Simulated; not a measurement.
Sn: the change of pressure and energy less free atoms with volume scale

Periodic Kohn-Sham DFT of a crystal at fixed atoms, scaled to volume_scale times the given cell; pressure positive in compression, energy less spherical unpolarised free atoms, largest_vzz the field gradient of largest size among the nuclei. The results are calculated, by an electronic-structure code.

The cell before it is scaled or strained (space group I4/mmm, No. 139):
```
cell vectors (Å)
  -2.0292     2.0292     1.6608
   2.0292    -2.0292     1.6608
   2.0292     2.0292    -1.6608
atoms (fractions of the cell vectors)
Sn  0.00000  0.00000  0.00000
```

Settings of every row: method all-electron LAPW; functional PBE; relativity scalar; k mesh 16x16x16; filling fermi-dirac; smearing width 0.05 eV; basis error target 1 meV/atom; nucleus gaussian.

Atom start moment: 0 on all atoms.

Limits: the cell comes from a prototype or a list of computed structures and needn't be the stable phase.

```
row  volume scale  V (Å³/atom)  pressure (GPa)  energy less free atoms (eV/atom)
  1        0.9405       25.727           4.651                           -3.7338
  2          0.97       26.534           2.678                           -3.7521
  3             1       27.353           0.987                           -3.7614
  4          1.03       28.175               ?                                 ?
  5          1.06       28.996          -1.647                           -3.7572
```

Question: what pressure and energy less free atoms should row 4 give?

Worked fit of pressure. Take u = (V_r/V)^(2/3) − 1 with V_r = 26.944 Å³ an atom, which is twice the finite (Eulerian) strain; such expansions in the strain, on which the Birch-Murnaghan equation of state is built, carry the rest volume and the bulk modulus. The shown rows have u = 0.03129, 0.01027, -0.00999, -0.04775. Least squares give pressure = 1.7963 + 83.641 × u + 241.64 × u² GPa; a straight line predicts inner rows, each left out in turn, worse (root mean square 0.24 against 0.0056 GPa). The rows lie off it by 0.001, -0.003, 0.002, 0.000. The pressure vanishes at u = -0.0230, or V = 27.9 Å³ an atom, and there the bulk modulus at fixed shape and fractions is B = −V dP/dV = (2/3)(1 + u) dP/du = 47.2 GPa. Letting shape and atoms relax would as a rule lower it, by much in layered, chain or molecular crystals. The withheld row has u = -0.02934, so the fit gives 1.7963 + 83.641 × (-0.02934) + 241.64 × (-0.02934)² = -0.450 GPa.

The calculation gave -0.441 GPa. The fit lies 0.009 GPa (2 % of the value, 0.14 % of the column's range) below it; its largest miss of a shown row is 0.003 GPa.

Worked fit of energy less free atoms. Take u = (V_r/V)^(2/3) − 1 with V_r = 26.944 Å³ an atom, which is twice the finite (Eulerian) strain; such expansions in the strain, on which the Birch-Murnaghan equation of state is built, carry the rest volume and the bulk modulus. The shown rows have u = 0.03129, 0.01027, -0.00999, -0.04775. Least squares give energy less free atoms = −3.75783 + 0.4585 × u + 9.877 × u² eV/atom; a straight line predicts inner rows, each left out in turn, worse (root mean square 0.0097 against 5.1e-05 eV/atom). All shown rows lie on it to the printed digit. Its lowest point lies at u = -0.0232, or V = 27.91 Å³ an atom, and the curvature there gives the bulk modulus at fixed shape and fractions, B = (4/9)(1 + u)² E″(u)/V = 48.1 GPa. Letting shape and atoms relax would as a rule lower it, by much in layered, chain or molecular crystals. The withheld row has u = -0.02934, so the fit gives −3.75783 + 0.4585 × (-0.02934) + 9.877 × (-0.02934)² = -3.7628 eV/atom.

The calculation gave -3.7627 eV/atom. The fit lies 0.0001 eV/atom (0.35 % of the column's range) below it, one unit of the last digit.

Run times: 5 timed runs behind this took 25 to 34 s of wall time each (median 28 s), on one thread (processor not recorded). The program was a development build.
